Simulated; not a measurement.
input.yaml

```yaml
crystal:
  lattice:
    - [3.8810974657, 0.0, 0.0]
    - [-1.9405487328, 3.3611289999, 0.0]
    - [0.0, 0.0, 6.3938254019]
  atoms:
    - { symbol: Ga, position: [0.6666666667, 0.3333333333, 0.4999503396] }
    - { symbol: Ga, position: [0.3333333333, 0.6666666667, -4.96604e-05] }
    - { symbol: P, position: [0.6666666667, 0.3333333333, 0.8740496604] }
    - { symbol: P, position: [0.3333333333, 0.6666666667, 0.3740496604] }
basis:
  ecutwfc: 420
kpoints:
  mp_grid: { grid: [12, 12, 4] }
hamiltonian:
  xc: pbe
scf:
  occupations: { method: gaussian, width: 0.02 }
output:
  forces: false
  stress: false
  eigenvalues: true
  eigenstates:
    kpoints:
      - [0.0, 0.0, 0.0]
      - [0.012353917, -0.006176958, 0.0]
      - [-0.012353917, 0.006176958, 0.0]
      - [0.0, 0.010698806, 0.0]
      - [0.0, -0.010698806, 0.0]
      - [0.0, 0.0, 0.020352178]
      - [0.0, 0.0, -0.020352178]
      - [0.008735538, 0.003197429, 0.0]
      - [-0.008735538, -0.003197429, 0.0]
      - [0.008735538, -0.004367769, 0.014391163]
      - [-0.008735538, 0.004367769, -0.014391163]
      - [0.0, 0.007565198, 0.014391163]
      - [0.0, -0.007565198, -0.014391163]
      - [0.007132537, 0.00261069, 0.011750336]
      - [-0.007132537, -0.00261069, -0.011750336]
      - [0.0, 0.0, 0.0]
      - [0.012353917, -0.006176958, 0.0]
      - [-0.012353917, 0.006176958, 0.0]
      - [0.0, 0.010698806, 0.0]
      - [0.0, -0.010698806, 0.0]
      - [0.0, 0.0, 0.020352178]
      - [0.0, 0.0, -0.020352178]
      - [0.008735538, 0.003197429, 0.0]
      - [-0.008735538, -0.003197429, 0.0]
      - [0.008735538, -0.004367769, 0.014391163]
      - [-0.008735538, 0.004367769, -0.014391163]
      - [0.0, 0.007565198, 0.014391163]
      - [0.0, -0.007565198, -0.014391163]
      - [0.007132537, 0.00261069, 0.011750336]
      - [-0.007132537, -0.00261069, -0.011750336]
    e_range: [-2.760168, 2.760168]
magnetization:
  noncollinear: true
  spin_orbit: true
checkpoint:
  read: start.run
  write: ck
  compress: false
  write_wavefunctions: false
  write_every: 100000
```

Launched with
```bash
dft run input.yaml --threads 1 --pin off --max-ram 2560MiB --backend cpu --events-out ev --progress --plain --runs-dir out
```

Level of theory: DFT PBE, spin-orbit coupling, plane waves, PAW.

Abridged output:

```
Warning: checkpoint.read: basis.xc_grid differs: saved 2, current 1 (points along each axis for each point of the dense box; ...
Pseudopotentials: kind: paw_fr
Pseudopotential: Ga, paw_fr, valence charge 13, recommended cutoff 420 eV (normal)#standard-fr
Pseudopotential: P, paw_fr, valence charge 5, recommended cutoff 420 eV (normal)#standard-fr
Functional definition: PBE
non-collinear run that drives no moment, with spin-orbit: no starting moment large enough to seed its density (crystal.atoms[].spin), no starting occupations that ask for one, no magnetisation constraint and no magnetic field, so the semilocal B_xc is pinned to zero
Crystal: 4 atoms, lattice volume = 83.407 Å³
Basis set: ecut = 420 eV, 1665 PW (Γ)
Bands: 44, of which v1, the nominal top of the filled ones, is band 36 counted from 1 (35 counted from 0)
Symmetry: 12 space group operations + 12 with time reversal
Magnetic group: BNS 186.204 (UNI 1434), of the structure as read, at distance tolerance 4.4e-5 Å
k-points: 57 of 576 (time reversal used)
Projection manifold: j_resolved (fully-relativistic pseudo-atomic orbitals)
Initial density: read from a saved state, or passed on in memory by an earlier SCF of this step, an earlier step, the calling program or the single point that the run made first
Initial wavefunctions: pseudopotential atomic-orbital guess
Functional: x = pbe(κ = 0.804, μ = 0.21951497), c = pbe(β = 0.06672455)
SCF iter   1: F=—  HF=-9079.250094 eV  |F-HF|=—  |Δ(HF+E_count)|=         —  Δρ=6.46e-6  dr2=4.38e-8  dr2_m=0.00e0 (ungated) ethr=5.77e-7  |M|=0.00e0 ∫|m|=0.00e0 μB  |m|>n=0.0e0 m-floor=0.0e0 τ_xc=0.0e0  β_m=0.30  ⟨swp⟩=3.3  Hψ=19400  notcnv=0
spin=Noncollinear: Resta preconditioning applied to the charge; magnetization (m_x, m_y, m_z) channels mix plain (no charge-response kernel on spin).
SCF iter   2: F=—  HF=-9079.250096 eV  |F-HF|=—  |Δ(HF+E_count)|=   2.18e-6  Δρ=5.39e-6  dr2=2.99e-8  dr2_m=0.00e0 (ungated) ethr=1.22e-10  |M|=0.00e0 ∫|m|=0.00e0 μB  |m|>n=0.0e0 m-floor=0.0e0 τ_xc=0.0e0  β_m=0.65  ⟨swp⟩=6.8  Hψ=8847  notcnv=0
SCF iter   3: F=-9079.250096 eV  HF=-9079.250096 eV  |F-HF|=1.23e-8  |Δ(HF+E_count)|=   7.06e-8  Δρ=3.67e-6  dr2=7.52e-9  dr2_m=0.00e0 (ungated) ethr=8.32e-11  |M|=0.00e0 ∫|m|=0.00e0 μB  |m|>n=0.0e0 m-floor=0.0e0 τ_xc=0.0e0  ⟨swp⟩=1.3  Hψ=7341  notcnv=0
SCF 1 converged in 3 iterations: F = -9079.250096 eV  dr2 = 7.52e-9
SCF converged after 3 iterations
Magnetization: |M| = 0.0000 μB, M = (+0.0000, +0.0000, +0.0000) μB
Absolute magnetization: 0.0000 μB (∫|m|)
  site 0: m = (+0.0000, +0.0000, +0.0000) μB, |m| = 0.0000 μB  (R = 0.98 Å)
  site 1: m = (+0.0000, +0.0000, +0.0000) μB, |m| = 0.0000 μB  (R = 0.98 Å)
  site 2: m = (+0.0000, +0.0000, +0.0000) μB, |m| = 0.0000 μB  (R = 0.98 Å)
  site 3: m = (+0.0000, +0.0000, +0.0000) μB, |m| = 0.0000 μB  (R = 0.98 Å)
Free energy (F): -9079.250096 eV
Harris-Foulkes:  -9079.250096 eV  (|F-HF|=1.23e-8)
Internal energy: -9079.250096 eV  (E = F + TS)
E sigma→0 (E₀):  -9079.250096 eV
Fermi energy:    7.463241 eV
--- Per-component energies (eV) ---
  E_band       = -127.382249
  E_kinetic    = 370.853836
  E_local      = -4445.546573  (includes V_loc(G=0)·N_el)
  E_nonlocal   = 917.980571
  E_hartree    = 2052.669284
  E_xc         = -260.625089
  E_vxc        = -236.825666  (∫ρ·V_xc dr)
  E_paw        = -5117.735435  (= ΣΔE_a)
  E_vpaw       = -839.189416  (= ΣTr[D̂ρ^β])
  E_aug_tail   = -0.000210  (compensation charges beyond the density's cutoff)
  E_ewald      = -2596.846481
  E_smearing   =  0.000000  (= −TS)
--- Band table (eV; the first three rows and the last of 57) ---
  k-point 0: bands = ["-8.0330", "-8.0330", "-8.0151", "-8.0151", "-8.0130", "-8.0130", "-8.0074", "-8.0074", "-7.6000", "-7.6000", "-7.5883", "-7.5883", "-7.5498", "-7.5498", "-7.5384", "-7.5384", "-7.5340", "-7.5340", "-7.5082", "-7.5082", "-5.5684", "-5.5684", "-3.6089", "-3.6089", "0.2362", "0.2362", "5.5780", "5.5780", "5.6456", "5.6456", "6.6294", "6.6294", "6.7893", "6.7893", "6.8332", "6.8332", "8.0933", "8.0933", "8.4083", "8.4083", "10.4022", "10.4022", "10.5264", "10.5264"]
  k-point 1: bands = ["-8.0295", "-8.0295", "-8.0154", "-8.0154", "-8.0141", "-8.0141", "-8.0086", "-8.0086", "-7.5997", "-7.5997", "-7.5912", "-7.5912", "-7.5478", "-7.5478", "-7.5402", "-7.5402", "-7.5302", "-7.5302", "-7.5120", "-7.5120", "-5.3756", "-5.3756", "-4.0678", "-4.0678", "1.0552", "1.0552", "5.0232", "5.0232", "5.7200", "5.7200", "5.7870", "5.7870", "6.5565", "6.5565", "6.6149", "6.6149", "8.2917", "8.2917", "9.3250", "9.3250", "10.6205", "10.6205", "10.7287", "10.7287"]
  k-point 2: bands = ["-8.0219", "-8.0219", "-8.0219", "-8.0219", "-8.0114", "-8.0114", "-8.0114", "-8.0114", "-7.5968", "-7.5968", "-7.5968", "-7.5968", "-7.5439", "-7.5439", "-7.5439", "-7.5439", "-7.5210", "-7.5210", "-7.5210", "-7.5210", "-4.8281", "-4.8281", "-4.8281", "-4.8281", "2.8637", "2.8637", "2.8637", "2.8637", "6.1003", "6.1003", "6.1003", "6.1003", "6.1646", "6.1646", "6.1646", "6.1646", "8.8486", "8.8486", "8.8486", "8.8486", "11.1778", "11.1778", "11.1778", "11.1778"]
  k-point 56: bands = ["-8.0629", "-8.0629", "-8.0275", "-8.0275", "-7.9988", "-7.9988", "-7.9813", "-7.9813", "-7.6303", "-7.6303", "-7.5851", "-7.5851", "-7.5388", "-7.5388", "-7.5271", "-7.5271", "-7.5263", "-7.5263", "-7.5091", "-7.5091", "-2.9087", "-2.9087", "-2.9074", "-2.9074", "0.2492", "0.2492", "0.2608", "0.2608", "2.9931", "2.9931", "3.0176", "3.0176", "5.1266", "5.1266", "5.1413", "5.1413", "9.2450", "9.2450", "9.2603", "9.2603", "11.6259", "11.6259", "11.6604", "11.6604"]
```

Self-consistency was reached.

It took 80 s on 1 thread of Arm Neoverse V1 (shared host), peak memory 0.64 GiB.

The run starts from the saved density of an earlier one, so iterations and time are fewer than from atoms.